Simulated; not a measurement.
**Defects and dopants in CdTe**

Calculated with a plane-wave PAW code (scalar-relativistic, PAW set soft_2), not measured. The host crystal, relaxed (Kohn–Sham gap 0.58 eV):

```
Cd Te
1.0
     0.00000    3.31002    3.31002
     3.31002    0.00000    3.31002
     3.31002    3.31002    0.00000
Cd Te
1 1
Direct
  0.00000 0.00000 0.00000
  0.25000 0.25000 0.25000
```

Atoms are relaxed in small periodic supercells at the host's cell. Formation energies are those of the neutral defect, with atoms from and to the elements' standard states and no corrections; they are left out where an element with a U changes, an open 4f shell is known to end too high at times, atoms moved far or the cell holds a carrier in a band. Distances are those to the atoms of the nearest element, out to 1.25 times the shortest (mean and range); atoms of other elements can lie among them. They are left out where the atom moved off its site or the cell is too small to hold the shell. Moments under 0.05 μB aren't shown.

| defect | method | host atoms | formation energy (eV) | moment on the added atom (μB) | nearest element, host → defect (Å) | notes |
| --- | --- | --- | --- | --- | --- | --- |
| Pb on a Cd site | PBE | 32 | 0.80 | – | 4 Te: 2.87 → 3.11 | a |
| Bi on a Cd site | PBE | 32 | – | ? | ? | a c |
| Cd vacancy | PBE | 32 | – | – | 4 Te: 2.87 → 2.71 | b c |

Notes: a, atoms kept the symmetry of the start, so a distorted state could lie lower; b, one start alone; c, the neutral cell holds a carrier in a band of the host.

Q: Fill in the withheld row.

A: moment on the added atom (μB): 0.07; nearest element, host → defect (Å): 4 Te: 2.87 → 3.07.

Caveats: small cells.

Run times: 17 of the runs behind this took 1.4 s to 6.2 min of wall time each (median 15 s), on 8 threads of Arm Neoverse V1 or Arm Neoverse V2. For example: PBE cell relaxation (3 runs, 2 atoms), 2.1 to 2.2 s each; PBE phonon run (2 runs), 10 to 12 s each; PBE single point (3 runs, 32 atoms), 15 to 27 s each; PBE relaxation (6 runs, 31 to 32 atoms), 79 s to 6.2 min each. This isn't a like-for-like benchmark. The machines were shared, and the program was a development build.
